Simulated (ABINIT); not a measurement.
The system is Ir.

```
CELL_PARAMETERS angstrom
0.00000 1.91560 1.91560
1.91560 0.00000 1.91560
1.91560 1.91560 0.00000
ATOMIC_POSITIONS crystal
Ir 0.00000 0.00000 0.00000
```

Base run:

```yaml
Program: ABINIT 10.8.3 (patched build)
Functional: revPBE
Potentials_or_basis: JTH PAW PBE v2.0
Cutoff: 463 eV
k_mesh: 12 × 12 × 12
Occupations: fermi-dirac, width 0.05 eV
Spin: spin-orbit coupling, no magnetisation
```

Its results: band gap on the k mesh none (metal or under the smearing width); pressure 16.0 GPa.

Task: The run is repeated on the same cell with these changes: functional from revPBE to rPW86PBE. What comes out?

Result: Band gap on the k mesh none (metal or under the smearing width); pressure 29.9 GPa.

Caveats: so large a pressure means that the cell lies far from this level's equilibrium, or that cutoff or potentials fall short (some runs); the potentials were made for another functional, which shifts forces and pressure (some runs); the pressure on the cell as given is tens of GPa (some runs); the PAW data sets were made with another functional, which shifts forces and pressure a little (some runs).

Wall-clock times: rPW86PBE band structure with spin-orbit coupling, 75 s; revPBE band structure with spin-orbit coupling, 83 s. They ran on one thread of Arm Neoverse V2. Launch command: `abinit run.abi > log 2>&1`. Each time covers all that its run computed. The hosts were shared, so the times are rough.
